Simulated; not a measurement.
Crystal: Zn2SeS.

```
CELL_PARAMETERS angstrom
1.95375 1.12800 6.38365
-1.95375 1.12800 6.38365
0.00000 -2.25600 6.38365
ATOMIC_POSITIONS crystal
Se 0.62453 0.62453 0.62453
Zn 0.49638 0.49638 0.49638
Zn 0.00374 0.00374 0.00374
S 0.12535 0.12535 0.12535
```

The cell comes from a database or a generator and needn't be the stable form of this composition.

Base run:

| Item | Value |
| --- | --- |
| Program | unnamed code |
| Functional | r2SCAN |
| Potentials or basis | all-electron LAPW, scalar-relativistic |
| Cutoff | 296 eV (chosen from the basis error) |
| Basis error allowed | 0.002 eV/atom |
| k mesh | 8 × 8 × 8 |
| Occupations | fermi-dirac, width 0.05 eV |
| Spin | no spin polarisation |

Its results: band gap on the k mesh 2.05 eV, direct; pressure 0.1 GPa; largest force 0.018 eV/Å.

**Question.** The run is repeated on the same cell with these changes: functional from r2SCAN to LDA. What comes out?

**Answer.** Band gap on the k mesh 1.25 eV, direct; pressure -3.6 GPa; largest force 0.013 eV/Å.

r2SCAN gives the wider gap, since meta-GGAs in the generalised Kohn-Sham scheme recover part of the derivative discontinuity.

Wall-clock times with 4 atoms in the input: LDA band structure, 86 s; r2SCAN band structure, 95 s. They ran on 2 threads of Arm Neoverse V1. Each time covers all that its run computed. The hosts were shared, and the program was a development build.
